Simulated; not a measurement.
K$_{3}$GaF$_{6}$ in the program, relaxation

Launch command:

```bash
dft run input.yaml --threads 2 --pin off --max-ram 3584MiB --backend cpu --events-out ev --progress --plain --runs-dir out
```

input.yaml:

```yaml
crystal:
  lattice:
    - [0.0, 4.325119, 4.325119]
    - [4.325119, 0.0, 4.325119]
    - [4.325119, 4.325119, 0.0]
  atoms:
    - { symbol: K, position: [0.25, 0.25, 0.25] }
    - { symbol: K, position: [0.75, 0.75, 0.75] }
    - { symbol: K, position: [0.0, 0.0, 0.0] }
    - { symbol: Ga, position: [0.5, 0.5, 0.5] }
    - { symbol: F, position: [0.7098, 0.2902, 0.2902] }
    - { symbol: F, position: [0.2902, 0.7098, 0.2902] }
    - { symbol: F, position: [0.2902, 0.7098, 0.7098] }
    - { symbol: F, position: [0.7098, 0.2902, 0.7098] }
    - { symbol: F, position: [0.2902, 0.2902, 0.7098] }
    - { symbol: F, position: [0.7098, 0.7098, 0.2902] }
  symmetry: { tolerance: 0.0003 }
kpoints:
  mp_grid: { grid: [5, 5, 5], shift: [0, 0, 0] }
magnetization:
  spin_polarized: false
scf:
  occupations: { method: fermi_dirac }
  lower_state_search: "off"
hamiltonian:
  pseudopotentials: { kind: paw }
  xc: pbe
basis:
  ecutwfc: 420
  fft_grid_basis: typed
relax:
  max_steps: 60
  cell: { p_target: 0.0 }
  f_tol: 0.03
output:
  forces: true
  stress: true
  eigenvalues: true
  bader: true
  populations: true
  elf: true
  write_potential: true
  volumetric_format: npy
  dos:
    e_range: [-12, 8]
    de: 0.05
    projected: { site_lists: { F: [F], Ga: [Ga], K: [K] } }
checkpoint:
  read: saved_state
```

Origin of the cell: a database entry, scaled a little.

The smearing width isn't typed, so it takes its default of 0.1 eV.

The saved state is a converged single point of the same cell.

Steps («new basis» is an SCF on plane waves selected anew at the same cell):

```json
{"step": "1", "ΔF (meV/atom)": "0.0", "max force component (eV/Å)": "2.261", "P (GPa)": "8.51", "volume (Å³)": "161.82", "SCF iterations": "5", "step was": "accepted"}
{"step": "2", "ΔF (meV/atom)": "-49.3", "max force component (eV/Å)": "1.005", "P (GPa)": "3.78", "volume (Å³)": "166.92", "SCF iterations": "6", "step was": "accepted"}
{"step": "3", "ΔF (meV/atom)": "-63.2", "max force component (eV/Å)": "0.186", "P (GPa)": "0.59", "volume (Å³)": "171.43", "SCF iterations": "6", "step was": "accepted"}
{"step": "4", "ΔF (meV/atom)": "-63.5", "max force component (eV/Å)": "0.004", "P (GPa)": "-0.05", "volume (Å³)": "172.26", "SCF iterations": "5", "step was": "accepted"}
{"step": "5", "ΔF (meV/atom)": "-63.5", "max force component (eV/Å)": "0.000", "P (GPa)": "-0.01", "volume (Å³)": "172.13", "SCF iterations": "5", "step was": "accepted"}
{"step": "6", "ΔF (meV/atom)": "-67.7", "max force component (eV/Å)": "0.001", "P (GPa)": "0.47", "volume (Å³)": "172.13", "SCF iterations": "7", "step was": "new basis"}
{"step": "7", "ΔF (meV/atom)": "-67.5", "max force component (eV/Å)": "0.001", "P (GPa)": "0.08", "volume (Å³)": "173.80", "SCF iterations": "5", "step was": "accepted"}
{"step": "8", "ΔF (meV/atom)": "-67.4", "max force component (eV/Å)": "0.000", "P (GPa)": "0.00", "volume (Å³)": "174.17", "SCF iterations": "5", "step was": "accepted"}
{"step": "9", "ΔF (meV/atom)": "-68.1", "max force component (eV/Å)": "0.000", "P (GPa)": "0.03", "volume (Å³)": "174.17", "SCF iterations": "6", "step was": "new basis"}
```

The starting structure.

Space group Fm-3m (No. 225); the run's cell has a = 6.117 Å, b = 6.117 Å, c = 6.117 Å, α = 60.00°, β = 60.00°, γ = 60.00°. Shortest distances: F–Ga 1.81 Å, F–K 2.51 Å, F–F 2.57 Å.

The relaxed structure.

Space group Fm-3m (No. 225); the run's cell has a = 6.268 Å, b = 6.268 Å, c = 6.268 Å, α = 60.00°, β = 60.00°, γ = 60.00°. Shortest distances: F–Ga 1.92 Å, F–K 2.51 Å, F–F 2.72 Å.

```
CELL_PARAMETERS angstrom
0.00000 4.43245 4.43245
4.43245 0.00000 4.43245
4.43245 4.43245 0.00000
ATOMIC_POSITIONS crystal
K 0.25000 0.25000 0.25000
K 0.75000 0.75000 0.75000
K 0.00000 0.00000 0.00000
Ga 0.50000 0.50000 0.50000
F 0.71690 0.28310 0.28310
F 0.28310 0.71690 0.28310
F 0.28310 0.71690 0.71690
F 0.71690 0.28310 0.71690
F 0.28310 0.28310 0.71690
F 0.71690 0.71690 0.28310
```

| Item | Value |
| --- | --- |
| Free energy lowered by | 68.1 meV/atom |
| Volume change | 7.63 % |
| Final pressure | 0.03 GPa |
| Relaxation steps listed | 9 |
| Gap on the mesh | 5.81 eV |

Caveats: the database entry stands far from equilibrium and may be faulty; the relaxation held the start's symmetry, so the end may be a saddle point.

It ran for 53 s on 2 threads of Arm Neoverse V1, with other jobs on the host, peak memory 0.51 GiB, from a saved density.
